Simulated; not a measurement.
## YNi5, single point

System: YNi5, a measured crystal structure (space group P6/mmm); the cell holds 6 atoms. Source: COD entry 1523226; it may be a high-temperature, high-pressure or metastable form.

All numbers below come from DFT, PBE, PAW, plane waves, scalar-relativistic.

Input:

```yaml
crystal:
  lattice:
    - [4.88299911, 0.0, 0.0]
    - [-2.44149956, 4.22880128, 0.0]
    - [0.0, 0.0, 3.967]
  atoms:
    - { symbol: Ni, position: [0.33333333, 0.66666667, 0.0], spin: 2.0 }
    - { symbol: Ni, position: [0.66666667, 0.33333333, 0.0], spin: 2.0 }
    - { symbol: "Y", position: [0.0, 0.0, 0.0] }
    - { symbol: Ni, position: [0.5, 0.0, 0.5], spin: 2.0 }
    - { symbol: Ni, position: [0.5, 0.5, 0.5], spin: 2.0 }
    - { symbol: Ni, position: [0.0, 0.5, 0.5], spin: 2.0 }
magnetization:
  spin_polarized: true
hamiltonian:
  xc: pbe
  pseudopotentials: { kind: paw }
basis:
  ecutwfc: 420
kpoints:
  mp_grid: { grid: [6, 6, 6] }
scf:
  occupations: { method: gaussian, width: 0.1 }
output:
  forces: true
  stress: true
```

Output (shortened):

```
Pseudopotentials: kind: paw
Pseudopotential: Ni, paw, valence charge 18, recommended cutoff 420 eV (normal), Ni.paw
Pseudopotential: Y, paw, valence charge 11, recommended cutoff 420 eV (normal), Y.paw
Functional definition: PBE
Crystal: 6 atoms, lattice volume = 81.916 Å³
Basis set: ecut = 420 eV, 1639 PW (Γ), exchange–correlation on 72×72×54 points (8 copies of the dense FFT grid, shifted against one another)
Bands: 67, of which v1, the nominal top of the filled ones, is band 51 counted from 1 (50 counted from 0)
Symmetry: 24 space group operations
Space group: P6/mmm (ITA 191), of the structure as read, at distance tolerance 4.3e-5 Å
Magnetic group: BNS 191.233 (UNI 1463), of the structure as read, at distance tolerance 4.3e-5 Å
k-points: 28 of 216
Non-local potential: Ni, projectors of the file, l = 0: 3, l = 1: 2, l = 2: 3, l = 3: 1
Non-local potential: Y, projectors of the file, l = 0: 3, l = 1: 2, l = 2: 2, l = 3: 1
Initial density: superposition of atomic densities (chi_scale 0.1, normalization cell, long waves kept (reshape's long-wave potential 0.00 eV rms))
Starting moments: Σ|m| = 10 μB on 5 of 6 sites
Initial wavefunctions: pseudopotential atomic-orbital guess
Functional: x = pbe(κ = 0.804, μ = 0.2195149727645171), c = pbe(β = 0.06672455060314922)
SCF iter   1: F=—  HF=-33049.486497 eV  |F-HF|=—  |Δ(HF+E_count)|=         —  Δρ=1.98e-1 (↑1.98e-1 ↓6.95e-2)  dr2=1.23e1  dr2_m=1.24e1  M=3.637 μB ∫|m|=4.315 μB  β_m=0.30  ethr=3.10e-3  ⟨swp⟩=5.7  Hψ=12040  notcnv=0  defer=46
Mixer restart at iter 1: flushing history
preconditioner: auto → Kerker (q_TF=auto, 2.825 Å⁻¹)  [metal: Δε(μ)=0.016 eV  Ē_g=9.778 eV  σ=0.100 eV  W_gap=0.09  n_scr=26 (ndim 8)  ℏωp=31.5 eV  f_vac=0.000  D(μ)=7.86/eV (n_scr^D=94)]
spin=Collinear: Kerker preconditioning applied to the charge; magnetization (m = ρ↑ − ρ↓) channel mixes plain (no charge-response kernel on spin).
SCF iter   2: F=—  HF=-33044.784288 eV  |F-HF|=—  |Δ(HF+E_count)|=    4.70e0  Δρ=1.22e-1 (↑9.87e-2 ↓1.22e-1)  dr2=4.79e-1  dr2_m=9.02e0  M=2.834 μB ∫|m|=3.519 μB  β_m=0.48  ethr=3.10e-3  ⟨swp⟩=2.8  Hψ=6631  notcnv=0  defer=465
SCF iter   3: F=—  HF=-33047.083229 eV  |F-HF|=—  |Δ(HF+E_count)|=    2.30e0  Δρ=8.42e-2 (↑6.35e-2 ↓8.42e-2)  dr2=5.39e-1  dr2_m=4.05e0  M=2.240 μB ∫|m|=2.911 μB  β_m=0.66  ethr=4.75e-4  ⟨swp⟩=2.7  Hψ=7160  notcnv=0  defer=468
SCF iter   4: F=—  HF=-33049.645523 eV  |F-HF|=—  |Δ(HF+E_count)|=    2.56e0  Δρ=4.16e-2 (↑2.15e-2 ↓4.16e-2)  dr2=2.79e0  dr2_m=8.27e-2  M=1.436 μB ∫|m|=1.942 μB  β_m=0.73  ethr=4.75e-4  ⟨swp⟩=2.3  Hψ=5711  notcnv=0  defer=468
SCF iter   5: F=—  HF=-33049.254819 eV  |F-HF|=—  |Δ(HF+E_count)|=   3.91e-1  Δρ=7.05e-3 (↑7.05e-3 ↓4.10e-3)  dr2=7.92e-2  dr2_m=7.98e-3  M=1.528 μB ∫|m|=1.973 μB  β_m=0.86  ethr=4.75e-4  ⟨swp⟩=2.4  Hψ=6593  notcnv=0  defer=486
SCF iter   6: F=—  HF=-33049.258927 eV  |F-HF|=—  |Δ(HF+E_count)|=   4.11e-3  Δρ=9.46e-3 (↑6.85e-3 ↓9.46e-3)  dr2=1.31e-1  dr2_m=2.35e-3  M=1.525 μB ∫|m|=1.957 μB  β_m=0.75  ethr=7.84e-5  ⟨swp⟩=2.0  Hψ=5663  notcnv=0  defer=485
SCF iter   7: F=—  HF=-33049.248826 eV  |F-HF|=—  |Δ(HF+E_count)|=   1.01e-2  Δρ=5.19e-3 (↑3.35e-3 ↓5.19e-3)  dr2=2.32e-2  dr2_m=6.56e-3  M=1.545 μB ∫|m|=1.979 μB  β_m=0.68  ethr=7.84e-5  ⟨swp⟩=2.0  Hψ=6895  notcnv=0  defer=485
SCF iter   8: F=—  HF=-33049.248987 eV  |F-HF|=—  |Δ(HF+E_count)|=   1.61e-4  Δρ=1.24e-3 (↑1.24e-3 ↓8.81e-4)  dr2=3.28e-3  dr2_m=1.37e-4  M=1.569 μB ∫|m|=2.010 μB  β_m=0.84  ethr=2.30e-5  ⟨swp⟩=2.1  Hψ=5237  notcnv=0  defer=485
SCF iter   9: F=—  HF=-33049.248526 eV  |F-HF|=—  |Δ(HF+E_count)|=   4.61e-4  Δρ=3.53e-4 (↑1.70e-4 ↓3.53e-4)  dr2=1.40e-4  dr2_m=3.24e-5  M=1.575 μB ∫|m|=2.017 μB  β_m=0.92  ethr=3.25e-6  ⟨swp⟩=1.4  Hψ=4245  notcnv=0  defer=485
SCF iter  10: F=—  HF=-33049.248511 eV  |F-HF|=—  |Δ(HF+E_count)|=   1.56e-5  Δρ=2.49e-4 (↑9.61e-5 ↓2.49e-4)  dr2=7.36e-5  dr2_m=5.01e-6  M=1.574 μB ∫|m|=2.017 μB  β_m=0.96  ethr=1.38e-7  ⟨swp⟩=2.0  Hψ=5332  notcnv=0  defer=485
SCF iter  11: F=—  HF=-33049.248511 eV  |F-HF|=—  |Δ(HF+E_count)|=   6.74e-8  Δρ=8.69e-5 (↑5.44e-5 ↓8.69e-5)  dr2=1.23e-5  dr2_m=2.82e-7  M=1.574 μB ∫|m|=2.018 μB  β_m=0.98  ethr=7.29e-8  ⟨swp⟩=1.8  Hψ=4467  notcnv=0  defer=485
SCF iter  12: F=—  HF=-33049.248509 eV  |F-HF|=—  |Δ(HF+E_count)|=   1.66e-6  Δρ=2.13e-5 (↑1.12e-5 ↓2.13e-5)  dr2=6.41e-7  dr2_m=2.57e-8  M=1.575 μB ∫|m|=2.018 μB  β_m=0.99  ethr=1.22e-8  ⟨swp⟩=2.0  Hψ=4968  notcnv=0  defer=485
SCF iter  13: F=—  HF=-33049.248509 eV  |F-HF|=—  |Δ(HF+E_count)|=   1.50e-7  Δρ=2.18e-5 (↑1.38e-5 ↓2.18e-5)  dr2=7.47e-7  dr2_m=1.49e-8  M=1.575 μB ∫|m|=2.018 μB  β_m=0.99  ethr=6.35e-10  ⟨swp⟩=1.7  Hψ=3857  notcnv=0  defer=485
SCF iter  14: F=—  HF=-33049.248509 eV  |F-HF|=—  |Δ(HF+E_count)|=   9.11e-8  Δρ=4.55e-6 (↑3.39e-6 ↓4.55e-6)  dr2=3.29e-8  dr2_m=3.46e-10  M=1.575 μB ∫|m|=2.018 μB  β_m=0.81  ethr=6.35e-10  ⟨swp⟩=2.0  Hψ=4700  notcnv=0  defer=485
SCF iter  15: F=-33049.248509 eV  HF=-33049.248509 eV  |F-HF|=6.71e-9  |Δ(HF+E_count)|=   8.00e-9  Δρ=2.07e-6 (↑1.37e-6 ↓2.07e-6)  dr2=7.70e-9  dr2_m=1.09e-10  M=1.575 μB ∫|m|=2.018 μB  ethr=3.26e-11  ⟨swp⟩=2.1  Hψ=11189  notcnv=0
SCF 1 converged in 15 iterations: F = -33049.248509 eV  dr2 = 7.70e-9
  greatest PAW one-centre occupation: 1.001 electrons in one spin orbital (limit 2), on the Ni atom at site 1 (counted from 0), in its partial waves of l = 1
SCF converged after 15 iterations
Magnetization: 1.5746 μB (51.2873 up, 49.7127 down)
Absolute magnetization: 2.0198 μB (∫|ρ↑−ρ↓|, with the PAW one-centre terms)
Spin contamination: 0.0293 ħ² per cell (⟨S²⟩ above its minimum at these occupations)
Per-site moments (μB) at R_I (Å): [(0.2943, 1.0037), (0.2943, 1.0037), (-0.0412, 1.1629), (0.3990, 1.0037), (0.3990, 1.0037), (0.3990, 1.0037)]
Free energy (F): -33049.248509 eV
Harris-Foulkes:  -33049.248509 eV  (|F-HF|=6.71e-9)
Internal energy: -33049.222759 eV  (E = F + TS)
E sigma→0 (E₀):  -33049.235634 eV
Entropy (-TS):   -0.025750 eV (-4.292 meV/atom)
Fermi energy:    15.686798 eV
--- Per-component energies (eV) ---
  E_band       = -1671.390675
  E_kinetic    = 1722.237011
  E_local      = -21184.559557  (includes V_loc(G=0)·N_el)
  E_nonlocal   = 3228.225377
  E_hartree    = 8997.705907
  E_xc         = -598.784349
  E_vxc        = -747.667312  (∫ρ·V_xc dr)
  E_paw        = -10976.617702  (= ΣΔE_a)
  E_vpaw       = -2685.027515  (= ΣTr[D̂ρ^β])
  E_aug_tail   = 0.002729  (compensation charges beyond the density's cutoff)
  E_ewald      = -14237.432173
  E_smearing   = -0.025750  (= −TS)
  E_closure    = -0.000000  (closes the sum)
  Σ components = -33049.248509   (vs F -33049.248509, Δ=0.00e0)
--- Forces (eV/Å), atoms counted from 1 ---
  atom   1  Ni    -0.00000000    -0.00000000     0.00000000
  atom   2  Ni     0.00000000     0.00000000     0.00000000
  atom   3  Y      0.00000000    -0.00000000     0.00000000
  atom   4  Ni    -0.00000000     0.00000000     0.00000000
  atom   5  Ni    -0.00000000    -0.00000000     0.00000000
  atom   6  Ni    -0.00000000     0.00000000     0.00000000
  max |Σ_I F_I| component: 4.63e-18 eV/Å
--- Stress (GPa, compression-positive) ---
        0.153188      -0.000000       0.000000
       -0.000000       0.153188       0.000000
        0.000000       0.000000      -0.224699
  P = ⅓ Tr σ = 0.0272 GPa (0.272 kbar)
```

Among 14 converged runs of this cell from various starts and settings, this end is the lowest found. Sign patterns typed on Ni1 Ni2 Ni4 Ni5 Ni6: +++++, ++---, +--++, ++-+-, 000+0; other orders that fit weren't typed.

A small moment in a metal is sensitive to the mesh and the smearing. The mesh is too coarse to rank close states of a metal with certainty: differences of some tens of meV/atom may change, at times in sign.

The run took 36 s on 2 threads of x86-64 server CPU, on a shared host, peak memory 0.58 GiB.
